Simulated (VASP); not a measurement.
# NaNbSe2 (P6_3/mmc) in VASP: a series of runs

One crystal, NaNbSe2, is run at these levels: PBE+U; tasks: single point.

Program: VASP 6.6.1. These are calculated values, not measurements. Logs are shortened: lines on timing, memory, paths and dates and some standing lists are left out, and cuts for length are marked.

**1. Starting point**

Symmetry: P6_3/mmc, No. 194, hexagonal system. The conventional cell has a = 3.476 Å, b = 3.476 Å, c = 15.366 Å, α = 90.00°, β = 90.00°, γ = 120.00°. Around Se (site symmetry 3m) lie 3 Nb at 2.61 Å and 3 Na at 2.95 Å. Nb (site symmetry -6m2) is surrounded by 6 Se at 2.61 Å. Around Na (site symmetry -3m) lie 6 Se at 2.95 Å.

**2. Single point, PBE+U, collinear spin, typed start**

File INCAR:

```
ALGO = Fast
EDIFF = 1E-6
ENCUT = 520
GGA = PE
ISIF = 2
ISMEAR = 0
ISPIN = 2
LASPH = True
LCHARG = False
LDAU = True
LDAUJ = 0 0 0
LDAUL = -1 2 -1
LDAUPRINT = 1
LDAUTYPE = 2
LDAUU = 0 2 0
LMAXMIX = 4
LORBIT = 11
LREAL = False
LWAVE = False
MAGMOM = 0 0 0 0 1 1 0 0
NBANDS = 46
NELM = 150
PREC = Accurate
SIGMA = 0.05
```

File KPOINTS:

```
k-points
0
Gamma
  6 6 2
```

File POSCAR:

```
NaNbSe2
1.0
    3.4759981400      0.0000000000      0.0000000000
   -1.7379990700      3.0103026900      0.0000000000
    0.0000000000      0.0000000000     15.3660000000
Se Nb Na
4 2 2
Direct
    0.3333333300      0.6666666700      0.1410000000
    0.6666666700      0.3333333300      0.6410000000
    0.3333333300      0.6666666700      0.3590000000
    0.6666666700      0.3333333300      0.8590000000
    0.0000000000      0.0000000000      0.2500000000
    0.0000000000      0.0000000000      0.7500000000
    0.0000000000      0.0000000000      0.0000000000
    0.0000000000      0.0000000000      0.5000000000
```

Potentials or basis: VASP PAW PBE potentials, release 64 (Se, Nb_sv, Na_pv).

Launch:

```sh
> cat potpaw_PBE.64/Se/POTCAR potpaw_PBE.64/Nb_sv/POTCAR potpaw_PBE.64/Na_pv/POTCAR > POTCAR
> mpirun -np 1 vasp_std > vasp.out
```

OUTCAR:

```text
EDIFF = 1E-6
   ENCUT = 520
   GGA = PE
   ISIF = 2
   ISMEAR = 0
   ISPIN = 2
   LASPH = True
   LORBIT = 11
   LREAL = False
   NELM = 150
   PREC = Accurate

 ion  position               nearest neighbor table
   1  0.333  0.667  0.141-   5 2.61   5 2.61   5 2.61
   2  0.667  0.333  0.641-   6 2.61   6 2.61   6 2.61
   3  0.333  0.667  0.359-   5 2.61   5 2.61   5 2.61
   4  0.667  0.333  0.859-   6 2.61   6 2.61   6 2.61
   5  0.000  0.000  0.250-   1 2.61   3 2.61   1 2.61   3 2.61   1 2.61   3 2.61
   6  0.000  0.000  0.750-   2 2.61   4 2.61   2 2.61   4 2.61   2 2.61   4 2.61
   7  0.000  0.000  0.000-
   8  0.000  0.000  0.500-

  LATTYP: Found a hexagonal cell.
 ALAT       =     3.4759981400
 C/A-ratio  =     4.4206007544

  Lattice vectors:

 A1 = (   3.4759981400,   0.0000000000,   0.0000000000)
 A2 = (  -1.7379990700,   3.0103026900,   0.0000000000)
 A3 = (   0.0000000000,   0.0000000000,  15.3660000000)

Analysis of symmetry for initial positions (statically):
=====================================================================
 Subroutine PRICEL returns:
 Original cell was already a primitive cell.

 Routine SETGRP: Setting up the symmetry group for a
 hexagonal supercell.

 Subroutine GETGRP returns: Found 24 space group operations
 (whereof 12 operations were pure point group operations)
 out of a pool of 24 trial point group operations.

The static configuration has the point symmetry D_3d.
 The point group associated with its full space group is D_6h.

Analysis of symmetry for dynamics (positions and initial velocities):
=====================================================================
 Subroutine PRICEL returns:
 Original cell was already a primitive cell.

 Routine SETGRP: Setting up the symmetry group for a
 hexagonal supercell.

 Subroutine GETGRP returns: Found 24 space group operations
 (whereof 12 operations were pure point group operations)
 out of a pool of 24 trial point group operations.

The dynamic configuration has the point symmetry D_3d.
 The point group associated with its full space group is D_6h.

Analysis of structural, dynamic, and magnetic symmetry:
=====================================================================
 Subroutine PRICEL returns:
 Original cell was already a primitive cell.

 Routine SETGRP: Setting up the symmetry group for a
 hexagonal supercell.

 Subroutine GETGRP returns: Found 24 space group operations
 (whereof 12 operations were pure point group operations)
 out of a pool of 24 trial point group operations.

The overall configuration has the point symmetry D_3d.
 The point group associated with its full space group is D_6h.

 Subroutine INISYM returns: Found 24 space group operations
 (whereof 12 operations are pure point group operations),
 and found     1 'primitive' translations

----------------------------------------------------------------------------------------

                                     Primitive cell

  volume of cell :     160.7869

  direct lattice vectors                    reciprocal lattice vectors
     3.475998140  0.000000000  0.000000000     0.287687150  0.166096254  0.000000000
    -1.737999070  3.010302690  0.000000000     0.000000000  0.332192508  0.000000000
     0.000000000  0.000000000 15.366000000     0.000000000  0.000000000  0.065078745

  length of vectors
     3.475998140  3.475998138 15.366000000     0.332192508  0.332192508  0.065078745

  position of ions in fractional coordinates (direct lattice)
     0.333333330  0.666666670  0.141000000
     0.666666670  0.333333330  0.641000000
     0.333333330  0.666666670  0.359000000
     0.666666670  0.333333330  0.859000000
     0.000000000  0.000000000  0.250000000
     0.000000000  0.000000000  0.750000000
     0.000000000  0.000000000  0.000000000
     0.000000000  0.000000000  0.500000000

  ion indices of the primitive-cell ions
   primitive index   ion index
[... 123 lines left out ...]
  0.0000 -0.0000  0.2802 -0.0000 -0.0000
  0.0000 -0.0000 -0.0000  0.1974  0.0000
 -0.0000 -0.0000 -0.0000  0.0000  0.2386

spin component  2

  0.2386  0.0000  0.0000 -0.0000 -0.0000
  0.0000  0.1974 -0.0000 -0.0000 -0.0000
  0.0000 -0.0000  0.2802 -0.0000 -0.0000
 -0.0000 -0.0000 -0.0000  0.1974 -0.0000
 -0.0000 -0.0000 -0.0000 -0.0000  0.2386

 occupancies and eigenvectors

  o =  0.1974  v =  0.0000  0.0000  0.0000  0.0000  0.0000  0.0000 -1.0000 -0.0000 -0.0000 -0.0000      0.0000  0.0000  0.0000  0.0000  0.0000  0.0000  0.0000  0.0000  0.0000  0.0000
  o =  0.1974  v =  0.0000  0.0000  0.0000  0.0000  0.0000  0.0000 -0.0000 -0.0000  1.0000 -0.0000      0.0000  0.0000  0.0000  0.0000  0.0000  0.0000  0.0000  0.0000  0.0000  0.0000
  o =  0.1974  v =  0.0000  1.0000 -0.0000  0.0000 -0.0000  0.0000  0.0000  0.0000  0.0000  0.0000      0.0000  0.0000  0.0000  0.0000  0.0000  0.0000  0.0000  0.0000  0.0000  0.0000
[... 35 lines left out ...]
  o =  0.2386  v =  1.0000  0.0000  0.0000  0.0000  0.0000  0.0000  0.0000  0.0000  0.0000  0.0000      0.0000  0.0000  0.0000  0.0000  0.0000  0.0000  0.0000  0.0000  0.0000  0.0000
  o =  0.2386  v =  0.0000  0.0000  0.0000  0.0000  0.0000  0.0000 -0.0000  0.0000  0.0000  1.0000      0.0000  0.0000  0.0000  0.0000  0.0000  0.0000  0.0000  0.0000  0.0000  0.0000
  o =  0.2386  v =  0.0000  0.0000  0.0000  0.0000  0.0000  1.0000  0.0000  0.0000  0.0000  0.0000      0.0000  0.0000  0.0000  0.0000  0.0000  0.0000  0.0000  0.0000  0.0000  0.0000
  o =  0.2802  v =  0.0000 -0.0000 -1.0000 -0.0000  0.0000  0.0000  0.0000  0.0000  0.0000  0.0000      0.0000  0.0000  0.0000  0.0000  0.0000  0.0000  0.0000  0.0000  0.0000  0.0000
  o =  0.2802  v =  0.0000  0.0000  0.0000  0.0000  0.0000  0.0000  0.0000  1.0000  0.0000 -0.0000      0.0000  0.0000  0.0000  0.0000  0.0000  0.0000  0.0000  0.0000  0.0000  0.0000

 number of electron      64.0000017 magnetization      -0.0000058

 Free energy of the ion-electron system (eV)
  ---------------------------------------------------
  ext. energy  EPLUGINS =         0.00000000
  ---------------------------------------------------
  free energy    TOTEN  =       -41.48820747 eV

  energy without entropy =      -41.48820747  energy(sigma->0) =      -41.48820747

 E-fermi :   6.5172     XC(G=0): -10.1202

 val. band max:        6.2768683230   @ k =   0.3333   0.3333   0.5000
 cond. band min:       6.7423069543   @ k =   0.1667   0.1667   0.0000
 fundamental gap:      0.4654386313
 Fermi energy:         6.5172360048

 spin component 1

 k-point     1 :       0.0000    0.0000    0.0000
  band No.  band energies     occupation
      1     -49.4710      1.00000
      2     -49.4710      1.00000
      3     -25.5834      1.00000
      4     -25.5833      1.00000
      5     -25.4118      1.00000
      6     -25.4118      1.00000
[... 647 lines left out ...]
     43      10.9446      0.00000
     44      10.9500      0.00000
 Fermi energy:         6.5172360048

 spin component 2

 k-point     1 :       0.0000    0.0000    0.0000
  band No.  band energies     occupation
      1     -49.4710      1.00000
      2     -49.4710      1.00000
      3     -25.5834      1.00000
      4     -25.5834      1.00000
      5     -25.4118      1.00000
      6     -25.4118      1.00000
[... 647 lines left out ...]
     43      10.9451      0.00000
     44      10.9736      0.00000
 [bands above 44 left out]

------------------------ aborting loop because EDIFF is reached ----------------------------------------

  FORCE on cell =-STRESS in cart. coord.  units (eV):
  Direction    XX          YY          ZZ          XY          YZ          ZX
  --------------------------------------------------------------------------------------
  -------------------------------------------------------------------------------------
  Total        5.1844631      5.1844631      0.8999576      0.0000000      0.0000000      0.0000000
  in kB       51.6611224     51.6611223      8.9677214      0.0000000      0.0000000      0.0000000
  external PRESSURE =      37.4299887 kB  Pullay stress =       0.0000000 kB

 VOLUME and BASIS-vectors are now :
 -----------------------------------------------------------------------------
  energy-cutoff  :      520.00
  volume of cell :      160.79
      direct lattice vectors                 reciprocal lattice vectors
     3.475998140  0.000000000  0.000000000     0.287687150  0.166096254  0.000000000
    -1.737999070  3.010302690  0.000000000     0.000000000  0.332192508  0.000000000
     0.000000000  0.000000000 15.366000000     0.000000000  0.000000000  0.065078745

 POSITION                                       TOTAL-FORCE (eV/Angst)
 -----------------------------------------------------------------------------------
     -0.00000      2.00687      2.16661        -0.000000     -0.000000     -0.255446
      1.73800      1.00343      9.84961        -0.000000      0.000000     -0.255446
     -0.00000      2.00687      5.51639         0.000000     -0.000000      0.255446
      1.73800      1.00343     13.19939         0.000000      0.000000      0.255446
      0.00000      0.00000      3.84150         0.000000     -0.000000      0.000000
      0.00000      0.00000     11.52450        -0.000000      0.000000     -0.000000
      0.00000      0.00000      0.00000         0.000000     -0.000000      0.000000
      0.00000      0.00000      7.68300         0.000000     -0.000000      0.000000
 -----------------------------------------------------------------------------------
    total drift:                                0.000000      0.000000      0.000000

  FREE ENERGIE OF THE ION-ELECTRON SYSTEM (eV)
  ---------------------------------------------------
  free  energy   TOTEN  =       -41.4882074679 eV

  energy  without entropy=      -41.4882074679  energy(sigma->0) =      -41.48820747

 total charge

# of ion       s       p       d       tot
------------------------------------------
    1        1.441   2.456   0.048   3.945
    2        1.441   2.456   0.048   3.945
    3        1.441   2.456   0.048   3.945
    4        1.441   2.456   0.048   3.945
    5        2.145   6.015   2.275  10.436
    6        2.145   6.015   2.275  10.436
    7        0.058   5.989   0.000   6.047
    8        0.058   5.989   0.000   6.047
--------------------------------------------------
tot         10.173  33.833   4.741  48.748

 magnetization (x)

# of ion       s       p       d       tot
------------------------------------------
    1       -0.000  -0.000   0.000  -0.000
    2       -0.000  -0.000   0.000  -0.000
    3       -0.000  -0.000   0.000  -0.000
    4       -0.000  -0.000   0.000  -0.000
    5        0.000   0.000  -0.000   0.000
    6        0.000   0.000  -0.000   0.000
    7        0.000   0.000   0.000   0.000
    8        0.000   0.000   0.000   0.000
--------------------------------------------------
tot          0.000  -0.000  -0.000  -0.000
```

Wall time 6.1 min (1 thread of Intel Xeon Platinum 8559C (Emerald Rapids), shared host); peak memory 0.46 GiB.

What came out:

* Free energy: -41.4882 eV
* Pressure: 3.7 GPa
* Largest force: 0.255 eV/Å
* Band gap on the k mesh: 0.47 eV, indirect (least direct gap 1.22 eV)
* Net moment: 0.00 μB per cell
* Valence electrons inside the program's atomic spheres: Se 3.94; Nb 10.44; Na 6.05

Forces on the atoms (eV/Å):
```
Se   0.000  0.000 -0.255
Se   0.000  0.000 -0.255
Se   0.000  0.000  0.255
Se   0.000  0.000  0.255
Nb   0.000  0.000  0.000
Nb   0.000  0.000  0.000
Na   0.000  0.000  0.000
Na   0.000  0.000  0.000
```

Eigenvalues of the final occupation matrices:
```
    site  spin  trace               eigenvalues
site 5 d     1   1.15  0.20 0.20 0.24 0.24 0.28
site 5 d     2   1.15  0.20 0.20 0.24 0.24 0.28
site 6 d     1   1.15  0.20 0.20 0.24 0.24 0.28
site 6 d     2   1.15  0.20 0.20 0.24 0.24 0.28
```

A k mesh can miss the band edges. The state reached can hang on the start; a lower one may exist.

**3. Single point, PBE+U, collinear spin, typed start**

File INCAR:

```
PREC     = Accurate       # precision mode
ENCUT    = 520            # plane-wave cutoff, eV
EDIFF    = 1E-6           # SCF threshold, eV
ISMEAR   = 0              # smearing method
SIGMA    = 0.05           # smearing width, eV
LREAL    = F              # projectors in reciprocal space
LASPH    = T              # aspherical terms in the spheres
NELM     = 150            # most SCF steps
ALGO     = Normal         # electronic algorithm
ISIF     = 2              # what is computed and relaxed
LWAVE    = F              # write WAVECAR
LCHARG   = F              # write CHGCAR
ISPIN    = 2              # spin polarisation
MAGMOM   = 0 0 0 0 1 1 0 0 # initial moments
LORBIT   = 11             # projections on sites
LMAXMIX  = 4              # l up to which the mixer works
LDAU     = T              # DFT+U
LDAUTYPE = 2            
LDAUL    = -1 2 -1        # shell
LDAUU    = 0 2 0          # U, eV
LDAUJ    = 0 0 0        
LDAUPRINT= 1            
GGA      = PE             # functional
NBANDS   = 46             # bands
```

File KPOINTS:

```
regular mesh
0
Gamma
  6 6 2
```

POSCAR is that of step 2.

Potentials or basis: VASP PAW PBE potentials, release 64 (Se, Nb_sv, Na_pv).

Launch:

```sh
> cat potpaw_PBE.64/Se/POTCAR potpaw_PBE.64/Nb_sv/POTCAR potpaw_PBE.64/Na_pv/POTCAR > POTCAR
> mpirun -np 1 vasp_std > vasp.out
```

Wall time 3.6 min (1 thread of Intel Xeon Platinum 8559C (Emerald Rapids), shared host); peak memory 0.43 GiB.

It converged, with:

| Item | Value |
| --- | --- |
| Free energy | -41.4882 eV |
| Pressure | 3.7 GPa |
| Largest force | 0.256 eV/Å |
| Band gap on the k mesh | 0.47 eV, indirect (least direct gap 1.22 eV) |
| Net moment | 0.00 μB per cell |
| Valence electrons inside the program's atomic spheres | Se 3.94; Nb 10.44; Na 6.05 |

Forces in eV/Å, atoms in the order of the input:
```
Se   0.000  0.000 -0.256
Se   0.000  0.000 -0.256
Se   0.000  0.000  0.256
Se   0.000  0.000  0.256
Nb   0.000  0.000  0.000
Nb   0.000  0.000  0.000
Na   0.000  0.000  0.000
Na   0.000  0.000  0.000
```

Stress tensor (GPa, compression positive):
```
5.17 0.00 0.00
0.00 5.17 0.00
0.00 0.00 0.90
```

Levels at points of the mesh, in eV from the valence-band top:
Spin up:
| k point | band 29 | band 30 | band 31 | band 32 | band 33 | band 34 | band 35 | band 36 |
| --- | --- | --- | --- | --- | --- | --- | --- | --- |
| (0.00, 0.00, 0.00) | -1.62 | -1.62 | -1.08 | -0.07 | 2.18 | 2.18 | 2.20 | 2.20 |
| (0.50, 0.00, 0.00) | -1.86 | -1.83 | -1.11 | -0.96 | 2.02 | 2.13 | 2.16 | 2.22 |
| (0.00, 0.00, 0.50) | -1.62 | -1.62 | -0.46 | -0.46 | 2.19 | 2.19 | 2.19 | 2.19 |
| (0.50, 0.00, 0.50) | -1.84 | -1.84 | -1.02 | -1.02 | 1.97 | 1.97 | 2.23 | 2.23 |
Spin down:
```csv
k point,band 29,band 30,band 31,band 32,band 33,band 34,band 35,band 36
"(0.00, 0.00, 0.00)",-1.62,-1.62,-1.08,-0.07,2.18,2.18,2.20,2.20
"(0.50, 0.00, 0.00)",-1.86,-1.83,-1.11,-0.96,2.02,2.13,2.16,2.22
"(0.00, 0.00, 0.50)",-1.62,-1.62,-0.46,-0.46,2.19,2.19,2.19,2.19
"(0.50, 0.00, 0.50)",-1.84,-1.84,-1.02,-1.02,1.97,1.97,2.23,2.23
```

Eigenvalues of the final occupation matrices:
```tsv
site	spin	trace	eigenvalues
site 5 d	1	1.15	0.20 0.20 0.24 0.24 0.28
site 5 d	2	1.15	0.20 0.20 0.24 0.24 0.28
site 6 d	1	1.15	0.20 0.20 0.24 0.24 0.28
site 6 d	2	1.15	0.20 0.20 0.24 0.24 0.28
```

A k mesh can miss the band edges. The state reached can hang on the start; a lower one may exist.

**4. Single point, PBE+U, collinear spin, zero start**

File INCAR:

```
SYSTEM = NaNbSe2
PREC = Accurate
ENCUT = 520
EDIFF = 1E-6
ISMEAR = 0
SIGMA = 0.05
LREAL = .FALSE.
LASPH = .TRUE.
NELM = 150
ALGO = Fast
ISIF = 2
LWAVE = .FALSE.
LCHARG = .FALSE.
ISPIN = 2
MAGMOM = 0 0 0 0 0 0 0 0
LORBIT = 11
LMAXMIX = 4
LDAU = .TRUE.
LDAUTYPE = 2
LDAUL = -1 2 -1
LDAUU = 0 2 0
LDAUJ = 0 0 0
LDAUPRINT = 1
GGA = PE
ISYM = 0
NBANDS = 46
```

File KPOINTS:

```
Automatic mesh
0
G
  6 6 2
  0 0 0
```

POSCAR is that of step 3.

Launch:

```sh
> cat potpaw_PBE.64/Se/POTCAR potpaw_PBE.64/Nb_sv/POTCAR potpaw_PBE.64/Na_pv/POTCAR > POTCAR
> mpirun -np 1 vasp_std > vasp.out
```

Run time: 13 min. Hardware: 1 thread of Intel Xeon 6975P-C (Granite Rapids), shared host; peak memory 0.65 GiB.

Results (log left out):

```yaml
Free_energy: -41.4882 eV
Pressure: 3.7 GPa
Largest_force: 0.256 eV/Å
Band_gap_on_the_k_mesh: 0.47 eV, indirect (least direct gap 1.22 eV)
Net_moment: 0.00 μB per cell
Valence_electrons_inside_the_program's_atomic_spheres: Se 3.94; Nb 10.44; Na 6.05
```

Forces in eV/Å, atoms in the order of the input:
```
Se   0.000  0.000 -0.256
Se   0.000  0.000 -0.256
Se   0.000  0.000  0.256
Se   0.000  0.000  0.256
Nb   0.000  0.000  0.000
Nb   0.000  0.000  0.000
Na   0.000  0.000  0.000
Na   0.000  0.000  0.000
```

Stress tensor (GPa, compression positive):
```
5.17 0.00 0.00
0.00 5.17 0.00
0.00 0.00 0.90
```

Levels at points of the mesh, in eV from the valence-band top:
Spin up:
| k point | band 30 | band 31 | band 32 | band 33 | band 34 | band 35 |
| --- | --- | --- | --- | --- | --- | --- |
| (0.00, 0.00, 0.00) | -1.62 | -1.08 | -0.07 | 2.18 | 2.18 | 2.20 |
| (0.50, 0.00, 0.00) | -1.83 | -1.11 | -0.96 | 2.02 | 2.13 | 2.16 |
| (0.00, 0.50, 0.00) | -1.83 | -1.11 | -0.96 | 2.02 | 2.13 | 2.16 |
| (0.50, 0.50, 0.00) | -1.83 | -1.11 | -0.96 | 2.02 | 2.13 | 2.16 |
| (0.00, 0.00, 0.50) | -1.62 | -0.46 | -0.46 | 2.19 | 2.19 | 2.19 |
| (0.50, 0.00, 0.50) | -1.84 | -1.02 | -1.02 | 1.97 | 1.97 | 2.23 |
| (0.00, 0.50, 0.50) | -1.84 | -1.02 | -1.02 | 1.97 | 1.97 | 2.23 |
| (0.50, 0.50, 0.50) | -1.84 | -1.02 | -1.02 | 1.97 | 1.97 | 2.23 |
Spin down:
```
           k point  band 28  band 29  band 30  band 31  band 32  band 33  band 34  band 35  band 36  band 37
(0.00, 0.00, 0.00)    -1.63    -1.62    -1.62    -1.08    -0.07     2.18     2.18     2.20     2.20     2.23
(0.50, 0.00, 0.00)    -2.80    -1.86    -1.83    -1.11    -0.96     2.02     2.13     2.16     2.22     2.23
(0.00, 0.50, 0.00)    -2.80    -1.86    -1.83    -1.11    -0.96     2.02     2.13     2.16     2.23     2.23
(0.50, 0.50, 0.00)    -2.80    -1.86    -1.83    -1.11    -0.96     2.02     2.13     2.16     2.22     2.23
(0.00, 0.00, 0.50)    -1.62    -1.62    -1.62    -0.46    -0.46     2.19     2.19     2.19     2.19     2.24
(0.50, 0.00, 0.50)    -3.03    -1.84    -1.84    -1.02    -1.02     1.97     1.97     2.23     2.23     2.61
(0.00, 0.50, 0.50)    -3.03    -1.84    -1.84    -1.02    -1.02     1.97     1.97     2.23     2.23     2.61
(0.50, 0.50, 0.50)    -3.03    -1.84    -1.84    -1.02    -1.02     1.97     1.97     2.23     2.23     2.61
```

Eigenvalues of the final occupation matrices:
```csv
site,spin,trace,eigenvalues
site 5 d,1,1.15,0.20 0.20 0.24 0.24 0.28
site 5 d,2,1.15,0.20 0.20 0.24 0.24 0.28
site 6 d,1,1.15,0.20 0.20 0.24 0.24 0.28
site 6 d,2,1.15,0.20 0.20 0.24 0.24 0.28
```

A k mesh can miss the band edges. The state reached can hang on the start; a lower one may exist.
